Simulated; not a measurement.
# Ac (Fm-3m): further runs

Aim: see how the results for Ac move with the level of theory and the settings. Levels: RPBE, revPBE, BLYP, r2SCAN, LDA. Tasks: relaxation of cell and atoms.

All numbers are computed with an electronic-structure code; they aren't measurements. Logs are shortened: lines on timing, memory, paths and dates and some standing lists are left out, and cuts for length are marked.

## 1. The crystal as given

It takes space group Fm-3m (No. 225, cubic). The conventional cell has a = 5.311 Å, b = 5.311 Å, c = 5.311 Å, α = 90.00°, β = 90.00°, γ = 90.00°. Ac (site symmetry m-3m) is surrounded by 12 Ac at 3.76 Å.

## 2. Relaxation of cell and atoms, RPBE

input.yaml reads:

```yaml
crystal:
  lattice:
    - [0.0, 2.6555, 2.6555]
    - [2.6555, 0.0, 2.6555]
    - [2.6555, 2.6555, 0.0]
  atoms:
    - { symbol: Ac, position: [0.0, 0.0, 0.0] }
hamiltonian:
  xc: rpbe
  pseudopotentials: { kind: paw }
kpoints:
  mp_grid: { grid: [9, 9, 9] }
scf:
  occupations: { method: fermi_dirac, width: 0.05 }
output:
  forces: true
  stress: true
  eigenvalues: true
relax:
  f_tol: 0.01
  max_steps: 40
  cell: { stress_tol: 0.05 }
```

Potentials or basis: built-in PAW earlier set.

On the command line:

```sh
$ dft run input.yaml --threads 2 --pin off --max-ram 5632MiB --backend cpu --events-out ev --progress --plain --runs-dir out
```

The program printed:

```text
Warning: RAYON_NUM_THREADS=2 ignored (pool sized by the plan → 2); use --threads N
Engine: dft, aarch64-unknown-linux-gnu
Pseudopotentials: kind: paw
Pseudopotential: Ac, paw, valence charge 21, recommended cutoff 590 eV (normal), Ac.paw
Functional definition: RPBE
  parameter kappa = 0.804
  parameter beta = 0.06672455060314922
  exchange = rpbe_x(kappa = kappa, mu = beta*pi^2/3)
  correlation = pbe_c(beta = beta)
Crystal: 1 atoms, lattice volume = 37.451 Å³
Basis set: ecut = 590 eV, 1243 PW (Γ), exchange–correlation on 72×72×72 points (8 copies of the dense FFT grid, shifted against one another)
Bands: 15, of which v1, the nominal top of the filled ones, is band 11 counted from 1 (10 counted from 0)
Symmetry: 48 space group operations
Space group: Fm-3m (ITA 225), of the structure as read, at distance tolerance 3.3e-5 Å
k-points: 35 of 729
Non-local potential: Ac, projectors of the file, l = 0: 3, l = 1: 3, l = 2: 3, l = 3: 3
PAW form: soft (Blöchl's): semilocal exchange-correlation on the pseudo side does not see the compensation charge
PAW frozen core: Ac, regenerated for the run's functional, and the local potential with it (the file was generated under x = pbe(κ = 0.804, μ = 0.2195149727645171), c = pbe(β = 0.06672455060314922))
PAW one-centre angular grid: Ac, 590 points (default); XC on 64 Gauss nodes
Initial density: superposition of atomic densities (chi_scale 0.1, normalization cell)
Initial wavefunctions: pseudopotential atomic-orbital guess
Functional: x = rpbe, c = pbe(β = 0.06672455060314922)
SCF iter   1: F=—  HF=-16052.370544 eV  |F-HF|=—  |Δ(HF+E_count)|=         —  Δρ=1.20e-2  dr2=7.77e-2  ethr=3.10e-3  ⟨swp⟩=8.5  Hψ=3658  notcnv=0
preconditioner: auto → none  [insulator: Δε(μ)=0.156 eV  Ē_g=13.174 eV  σ=0.050 eV  W_gap=0.56  n_scr=14 (ndim 8)  ℏωp=18.2 eV  f_vac=0.000  D(μ)=1.49/eV (n_scr^D=14)  ε∞_Penn≈2.9]
SCF iter   2: F=—  HF=-16052.338297 eV  |F-HF|=—  |Δ(HF+E_count)|=   3.22e-2  Δρ=4.59e-3  dr2=4.14e-3  ethr=3.70e-4  ⟨swp⟩=3.0  Hψ=1240  notcnv=0  defer=3
SCF iter   3: F=—  HF=-16052.337745 eV  |F-HF|=—  |Δ(HF+E_count)|=   5.52e-4  Δρ=1.38e-3  dr2=2.53e-4  ethr=1.97e-5  ⟨swp⟩=2.0  Hψ=824  notcnv=0  defer=3
SCF iter   4: F=—  HF=-16052.337879 eV  |F-HF|=—  |Δ(HF+E_count)|=   1.34e-4  Δρ=1.52e-4  dr2=4.45e-6  ethr=1.20e-6  ⟨swp⟩=2.1  Hψ=697  notcnv=0  defer=3
SCF iter   5: F=—  HF=-16052.337881 eV  |F-HF|=—  |Δ(HF+E_count)|=   2.05e-6  Δρ=1.10e-5  dr2=1.49e-8  ethr=4.76e-10  ⟨swp⟩=7.1  Hψ=3635  notcnv=0
SCF iter   6: F=-16052.337881 eV  HF=-16052.337881 eV  |F-HF|=5.46e-11  |Δ(HF+E_count)|=   9.89e-9  Δρ=4.55e-7  dr2=2.03e-11  ethr=7.12e-11  ⟨swp⟩=2.0  Hψ=1692  notcnv=0
SCF 1 converged in 6 iterations: F = -16052.337881 eV  dr2 = 2.03e-11
relax step   1: F+E_penalty+E_count = -16052.33788083 eV  Δ(F+E_penalty+E_count) = +0.000e0 eV  max|allowed force component| = 0.000e0 eV/Å  Δτ_max = 0.0000 Å  P = +7.501 GPa  Ω = 37.451 Å³  (6 SCF iters, dr2 threshold 1.00e-7 eV, accepted)
Crystal: 1 atoms, lattice volume = 43.200 Å³
Basis set: ecut = 590 eV, 1411 PW (Γ), exchange–correlation on 72×72×72 points (8 copies of the dense FFT grid, shifted against one another)
Initial density: handed on by an earlier stage of this run
Initial wavefunctions: those handed on with the density
iter 1 solved again at ethr=3.90e-5 eV; its pass at ethr=3.10e-3 eV (dr2=8.19e-3 eV) is discarded
SCF iter   1: F=—  HF=-16052.513006 eV  |F-HF|=—  |Δ(HF+E_count)|=         —  Δρ=4.43e-3  dr2=7.98e-3  ethr=3.90e-5  ⟨swp⟩=1.2  Hψ=4830  notcnv=0
preconditioner: auto → Kerker (q_TF=auto, 2.419 Å⁻¹)  [metal: Δε(μ)=0.036 eV  Ē_g=13.069 eV  σ=0.050 eV  W_gap=0.17  n_scr=14 (ndim 8)  ℏωp=16.9 eV  f_vac=0.000  D(μ)=1.80/eV (n_scr^D=14)]
SCF iter   2: F=—  HF=-16052.511612 eV  |F-HF|=—  |Δ(HF+E_count)|=   1.39e-3  Δρ=2.70e-3  dr2=3.45e-3  ethr=3.80e-5  ⟨swp⟩=2.0  Hψ=635  notcnv=0
SCF iter   3: F=—  HF=-16052.510396 eV  |F-HF|=—  |Δ(HF+E_count)|=   1.22e-3  Δρ=4.33e-4  dr2=2.62e-5  ethr=1.64e-5  ⟨swp⟩=2.6  Hψ=895  notcnv=0
SCF iter   4: F=—  HF=-16052.510418 eV  |F-HF|=—  |Δ(HF+E_count)|=   2.18e-5  Δρ=1.28e-4  dr2=5.68e-6  ethr=1.25e-7  ⟨swp⟩=2.0  Hψ=893  notcnv=0
SCF iter   5: F=—  HF=-16052.510416 eV  |F-HF|=—  |Δ(HF+E_count)|=   1.89e-6  Δρ=2.87e-5  dr2=2.30e-7  ethr=2.70e-8  ⟨swp⟩=2.9  Hψ=889  notcnv=0
SCF iter   6: F=-16052.510416 eV  HF=-16052.510416 eV  |F-HF|=6.49e-9  |Δ(HF+E_count)|=   1.97e-7  Δρ=5.94e-6  dr2=5.34e-9  ethr=4.76e-10  ⟨swp⟩=7.2  Hψ=2723  notcnv=0
SCF 2 converged in 6 iterations: F = -16052.510416 eV  dr2 = 5.34e-9
relax step   2: F+E_penalty+E_count = -16052.51041590 eV  Δ(F+E_penalty+E_count) = -1.725e-1 eV  max|allowed force component| = 0.000e0 eV/Å  Δτ_max = 0.0000 Å  P = +2.506 GPa  Ω = 43.200 Å³  energy of the carried Pulay correction = -1.908e-4 eV  (6 SCF iters, dr2 threshold 1.00e-7 eV, accepted)
Crystal: 1 atoms, lattice volume = 46.795 Å³
Basis set: ecut = 590 eV, 1471 PW (Γ), exchange–correlation on 72×72×72 points (8 copies of the dense FFT grid, shifted against one another)
iter 1 solved again at ethr=5.36e-6 eV; its pass at ethr=3.10e-3 eV (dr2=1.13e-3 eV) is discarded
SCF iter   1: F=—  HF=-16052.541336 eV  |F-HF|=—  |Δ(HF+E_count)|=         —  Δρ=1.88e-3  dr2=1.25e-3  ethr=5.36e-6  ⟨swp⟩=2.2  Hψ=5094  notcnv=0
preconditioner: auto → Kerker (q_TF=auto, 2.387 Å⁻¹)  [metal: Δε(μ)=0.024 eV  Ē_g=13.016 eV  σ=0.050 eV  W_gap=0.12  n_scr=14 (ndim 8)  ℏωp=16.3 eV  f_vac=0.000  D(μ)=1.84/eV (n_scr^D=14)]
SCF iter   2: F=—  HF=-16052.541242 eV  |F-HF|=—  |Δ(HF+E_count)|=   9.32e-5  Δρ=1.15e-3  dr2=5.37e-4  ethr=5.36e-6  ⟨swp⟩=1.1  Hψ=527  notcnv=0
SCF iter   3: F=—  HF=-16052.541156 eV  |F-HF|=—  |Δ(HF+E_count)|=   8.62e-5  Δρ=1.78e-4  dr2=7.25e-6  ethr=2.56e-6  ⟨swp⟩=2.0  Hψ=725  notcnv=0
SCF iter   4: F=—  HF=-16052.541163 eV  |F-HF|=—  |Δ(HF+E_count)|=   7.04e-6  Δρ=5.36e-5  dr2=1.52e-6  ethr=3.45e-8  ⟨swp⟩=2.0  Hψ=902  notcnv=0
SCF iter   5: F=—  HF=-16052.541163 eV  |F-HF|=—  |Δ(HF+E_count)|=   3.70e-7  Δρ=1.47e-5  dr2=1.32e-7  ethr=7.23e-9  ⟨swp⟩=3.0  Hψ=961  notcnv=0
SCF iter   6: F=-16052.541163 eV  HF=-16052.541163 eV  |F-HF|=7.02e-10  |Δ(HF+E_count)|=   2.98e-9  Δρ=3.71e-6  dr2=3.88e-9  ethr=4.76e-10  ⟨swp⟩=7.3  Hψ=2801  notcnv=0
SCF 3 converged in 6 iterations: F = -16052.541163 eV  dr2 = 3.88e-9
relax step   3: F+E_penalty+E_count = -16052.54116293 eV  Δ(F+E_penalty+E_count) = -3.075e-2 eV  max|allowed force component| = 0.000e0 eV/Å  Δτ_max = 0.0000 Å  P = +0.362 GPa  Ω = 46.795 Å³  energy of the carried Pulay correction = -2.952e-4 eV  (6 SCF iters, dr2 threshold 1.00e-7 eV, accepted)
Crystal: 1 atoms, lattice volume = 47.461 Å³
iter 1 solved again at ethr=1.05e-7 eV; its pass at ethr=3.10e-3 eV (dr2=2.20e-5 eV) is discarded
SCF iter   1: F=—  HF=-16052.541957 eV  |F-HF|=—  |Δ(HF+E_count)|=         —  Δρ=2.99e-4  dr2=2.75e-5  ethr=1.05e-7  ⟨swp⟩=2.7  Hψ=4931  notcnv=0
preconditioner: auto → Kerker (q_TF=auto, 2.382 Å⁻¹)  [metal: Δε(μ)=0.007 eV  Ē_g=13.033 eV  σ=0.050 eV  W_gap=0.04  n_scr=14 (ndim 8)  ℏωp=16.2 eV  f_vac=0.000  D(μ)=1.85/eV (n_scr^D=14)]
SCF iter   2: F=—  HF=-16052.541959 eV  |F-HF|=—  |Δ(HF+E_count)|=   1.99e-6  Δρ=1.81e-4  dr2=1.14e-5  ethr=1.05e-7  ⟨swp⟩=1.2  Hψ=531  notcnv=0
SCF iter   3: F=—  HF=-16052.541958 eV  |F-HF|=—  |Δ(HF+E_count)|=   3.91e-7  Δρ=2.27e-5  dr2=1.55e-7  ethr=5.44e-8  ⟨swp⟩=2.0  Hψ=721  notcnv=0
SCF iter   4: F=-16052.541958 eV  HF=-16052.541958 eV  |F-HF|=7.95e-9  |Δ(HF+E_count)|=   3.12e-8  Δρ=6.94e-6  dr2=2.94e-8  ethr=4.76e-10  ⟨swp⟩=7.5  Hψ=2936  notcnv=0
SCF 4 converged in 4 iterations: F = -16052.541958 eV  dr2 = 2.94e-8
relax step   4: F+E_penalty+E_count = -16052.54195828 eV  Δ(F+E_penalty+E_count) = -7.953e-4 eV  max|allowed force component| = 0.000e0 eV/Å  Δτ_max = 0.0000 Å  P = +0.033 GPa  Ω = 47.461 Å³  energy of the carried Pulay correction = -3.135e-4 eV  (4 SCF iters, dr2 threshold 1.00e-7 eV, accepted)
Initial wavefunctions: pseudopotential atomic-orbital guess (no wavefunctions were taken with the density)
iter 1 solved again at ethr=7.04e-7 eV; its pass at ethr=3.10e-3 eV (dr2=1.48e-4 eV) is discarded
SCF iter   1: F=—  HF=-16052.460277 eV  |F-HF|=—  |Δ(HF+E_count)|=         —  Δρ=3.10e-3  dr2=1.61e-4  ethr=7.04e-7  ⟨swp⟩=3.4  Hψ=5187  notcnv=0
preconditioner: auto → Kerker (q_TF=auto, 2.382 Å⁻¹)  [metal: Δε(μ)=0.006 eV  Ē_g=13.009 eV  σ=0.050 eV  W_gap=0.03  n_scr=14 (ndim 8)  ℏωp=16.2 eV  f_vac=0.000  D(μ)=1.85/eV (n_scr^D=14)]
SCF iter   2: F=—  HF=-16052.526237 eV  |F-HF|=—  |Δ(HF+E_count)|=   6.60e-2  Δρ=1.56e-3  dr2=1.60e-5  ethr=7.04e-7  ⟨swp⟩=2.6  Hψ=737  notcnv=0
SCF iter   3: F=—  HF=-16052.540328 eV  |F-HF|=—  |Δ(HF+E_count)|=   1.41e-2  Δρ=5.82e-4  dr2=6.81e-6  ethr=7.62e-8  ⟨swp⟩=2.2  Hψ=701  notcnv=0
SCF iter   4: F=—  HF=-16052.542146 eV  |F-HF|=—  |Δ(HF+E_count)|=   1.82e-3  Δρ=1.74e-4  dr2=2.60e-6  ethr=3.24e-8  ⟨swp⟩=2.0  Hψ=683  notcnv=0
SCF iter   5: F=—  HF=-16052.542300 eV  |F-HF|=—  |Δ(HF+E_count)|=   1.54e-4  Δρ=3.72e-5  dr2=8.45e-7  ethr=1.24e-8  ⟨swp⟩=2.0  Hψ=682  notcnv=0
SCF iter   6: F=—  HF=-16052.542301 eV  |F-HF|=—  |Δ(HF+E_count)|=   1.07e-6  Δρ=1.78e-5  dr2=3.27e-7  ethr=4.02e-9  ⟨swp⟩=1.0  Hψ=525  notcnv=0
SCF iter   7: F=—  HF=-16052.542301 eV  |F-HF|=—  |Δ(HF+E_count)|=   6.67e-8  Δρ=3.75e-6  dr2=3.56e-9  ethr=1.56e-9  ⟨swp⟩=2.0  Hψ=690  notcnv=0
SCF iter   8: F=—  HF=-16052.542301 eV  |F-HF|=—  |Δ(HF+E_count)|=   1.34e-9  Δρ=5.86e-7  dr2=8.00e-11  ethr=1.70e-11  ⟨swp⟩=2.2  Hψ=898  notcnv=0
SCF iter   9: F=-16052.542301 eV  HF=-16052.542301 eV  |F-HF|=0.00e0  |Δ(HF+E_count)|=  4.00e-11  Δρ=1.00e-7  dr2=2.42e-12  ethr=1.00e-12  ⟨swp⟩=6.0  Hψ=3192  notcnv=0
SCF 5 converged in 9 iterations: F = -16052.542301 eV  dr2 = 2.42e-12
relax step   5: F+E_penalty+E_count = -16052.54230116 eV  Δ(F+E_penalty+E_count) = -3.429e-4 eV  max|allowed force component| = 0.000e0 eV/Å  Δτ_max = 0.0000 Å  P = +0.038 GPa  Ω = 47.461 Å³  stress off target by 3.83e-2 GPa  SCF on the basis re-selected at this cell (its energy is not comparable with the rows above)  (9 SCF iters)
basis re-selected at this cell: Δ(F+E_penalty+E_count) = -3.429e-4 eV, ΔP = +0.005 GPa vs the last step (what re-selecting the basis moved, of the pressure what is left beyond the Pulay correction that the steps carried, after the strain that the cell walked since its last selection, with what the two solves' SCF thresholds leave and, on support functions, any second-order correction that the steps lacked; it is no measure of the basis error at this ecutwfc). This SCF's stress stands 3.83e-2 GPa from its target on what of the cell is left free (relax.cell.stress_tol is 5.00e-2 GPa) and its largest allowed force component is 0.00e0 eV/Å (relax.f_tol is 1.00e-2 eV/Å): within both
SCF converged after 9 iterations
Free energy (F): -16052.542301 eV
Harris-Foulkes:  -16052.542301 eV  (|F-HF|=0.00e0)
Internal energy: -16052.526894 eV  (E = F + TS)
E sigma→0 (E₀):  -16052.534598 eV
Entropy (-TS):   -0.015407 eV (-15.407 meV/atom)
Fermi energy:    12.000869 eV
--- Per-component energies (eV) ---
  E_band       = -664.124200
  E_kinetic    = 394.310772
  E_local      = -3484.535840  (includes V_loc(G=0)·N_el)
  E_nonlocal   = 629.518319
  E_hartree    = 1226.783931
  E_xc         = -617.433242
  E_vxc        = -220.459861  (∫ρ·V_xc dr)
  E_paw        = -11668.241675  (= ΣΔE_a)
  E_vpaw       = -436.526239  (= ΣTr[D̂ρ^β])
  E_aug_tail   = 0.000830  (compensation charges beyond the density's cutoff)
  E_ewald      = -2532.923931
  E_core_change = -0.006058  (= ΣΔE_core)
  E_smearing   = -0.015407  (= −TS)
  E_closure    = -0.000000  (closes the sum)
  Σ components = -16052.542301   (vs F -16052.542301, Δ=0.00e0)
--- Forces (eV/Å), atoms counted from 1 ---
  atom   1  Ac     0.00000000     0.00000000    -0.00000000
  max |Σ_I F_I| component: 3.45e-31 eV/Å
--- Stress (GPa, compression-positive) ---
        0.038258       0.000000       0.000000
        0.000000       0.038258       0.000000
        0.000000       0.000000       0.038258
  P = ⅓ Tr σ = 0.0383 GPa (0.383 kbar)
--- Band table (eV; the first three rows and the last of 35) ---
  k-point 0: bands = ["-62.9338", "-62.9338", "-62.9302", "-62.9302", "-62.9302", "-23.6699", "-2.8737", "-2.8737", "-2.8737", "7.8536", "13.5046", "13.5046", "13.5046", "14.6639", "15.9000"]
  k-point 1: bands = ["-62.9338", "-62.9338", "-62.9302", "-62.9302", "-62.9302", "-23.6616", "-3.0212", "-2.8910", "-2.8910", "8.1958", "12.9918", "13.6130", "13.6130", "15.2458", "15.3027"]
  k-point 2: bands = ["-62.9338", "-62.9338", "-62.9301", "-62.9301", "-62.9301", "-23.6405", "-3.3690", "-2.9343", "-2.9343", "9.0133", "12.5272", "13.7118", "13.7118", "15.0768", "15.0768"]
  k-point 34: bands = ["-62.9339", "-62.9338", "-62.9301", "-62.9300", "-62.9299", "-23.5761", "-3.6704", "-3.5322", "-3.2611", "11.2770", "12.1225", "12.4389", "13.9109", "16.0217", "16.0785"]
--- Relaxed structure (4 steps of the walk, 4 accepted, 1 SCFs on fresh bases) ---
  F+E_penalty+E_count = -16052.54230116 eV   max|allowed force component| = 0.000e0 eV/Å   (the final SCF, on the basis selected at the relaxed cell)
  cell:  # Å, volume = 47.4606 Å³
    - [9.490130411268036e-34, 2.8736543307945177, 2.8736543307945177]
    - [2.8736543307945177, 6.751367943586658e-34, 2.8736543307945177]
    - [2.8736543307945177, 2.8736543307945177, 2.1082101786105506e-33]
  atoms:
    - { symbol: Ac, position: [0.0, 0.0, 0.0] }
```

Run time: 9.4 s. Hardware: 2 threads of Arm Neoverse V1, shared host; peak memory 0.41 GiB.

What came out:

- Free energy: -16052.5423 eV
- Relaxed volume: 47.46 Å³/atom
- Relaxed cell: a = 4.064 Å, b = 4.064 Å, c = 4.064 Å, α = 60.00°, β = 60.00°, γ = 60.00°
- Space group after relaxing (to 0.05 Å): Fm-3m (No. 225)
- Energy gained by relaxing: 204.4 meV/atom
- Ionic steps: 5
- Pressure after relaxing: 0.0 GPa
- Band gap on the k mesh: none (metal or under the smearing width)

The path:
```
step  energy change (eV)  largest force (eV/Å)  volume (Å³)
   1              0.0000                0.0000        37.45
   2             -0.1725                0.0000        43.20
   3             -0.2033                0.0000        46.80
   4             -0.2041                0.0000        47.46
   5             -0.2044                0.0000        47.46
```

Final structure:
```
CELL_PARAMETERS angstrom
0.00000 2.87365 2.87365
2.87365 0.00000 2.87365
2.87365 2.87365 0.00000
ATOMIC_POSITIONS crystal
Ac 0.00000 0.00000 0.00000
```

Caveat: the volume moved by over 15 %; the plane-wave basis is chosen anew once the cell has moved, so the energies of steps on either side of that aren't comparable; spin-orbit coupling is left out, which moves the levels of the heavy elements; the PAW data sets come from PBE, with cores solved anew for the run's functional, which leaves a small shift of forces and pressure. RPBE and its kin give volumes clearly too large for solids.

[end of part 1 of 3]
